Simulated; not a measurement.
The system is Te3As2 (Kalgoorlieite).

```xyz
10
Lattice="7.1787 -2.0099 0.0000 7.1787 2.0099 0.0000 -0.8812 0.0000 9.8597" Properties=species:S:1:pos:R:3 pbc="T T T"
Te    8.1320    0.0000    9.5097
Te    5.3441    0.0000    0.3500
Te    2.6092    0.0000    6.5173
Te   10.8670    0.0000    3.3424
Te   13.3139    0.0000    7.0319
Te    0.1622    0.0000    2.8278
As    5.0590    0.0000    5.5155
As    8.4171    0.0000    4.3442
As   10.6914    0.0000    8.4715
As    2.7847    0.0000    1.3882
```

Base run:

| Property | Result |
| --- | --- |
| Program | unnamed code |
| Functional | LDA |
| Potentials or basis | built-in PAW |
| Cutoff | 420 eV |
| Density cutoff | 1680 eV |
| k mesh | 7 × 7 × 3 |
| Occupations | fermi-dirac, width 0.05 eV |
| Spin | no spin polarisation |

Its results: band gap on the k mesh 0.43 eV, indirect (least direct gap 0.44 eV); pressure -1.9 GPa; largest force 0.150 eV/Å.

Task: The run is repeated on the same cell with these changes: functional from LDA to PBEsol. What comes out?

Result: Band gap on the k mesh 0.43 eV, indirect (least direct gap 0.44 eV); pressure -0.8 GPa; largest force 0.158 eV/Å.

PBEsol binds less tightly than LDA, so the same cell stands under more pressure.

Caveats: spin-orbit coupling is left out, which moves the levels of the heavy elements; the PAW data sets come from PBE, with cores solved anew for the run's functional, which leaves a small shift of forces and pressure.

Not every run made on this cell is shown here.

Wall time of the runs with 10 atoms in the input: LDA band structure, 59 s on 4 threads of Intel Xeon Platinum 8259CL (Skylake/Cascade Lake); PBEsol band structure, 65 s on 4 threads of Arm Neoverse V2. Launch command: `dft run input.yaml --threads 4 --pin off --max-ram 11264MiB --backend cpu --events-out ev --progress --plain --runs-dir out`. The times give a sense of scale, and aren't a controlled comparison. The hosts were shared, and the program was a development build.
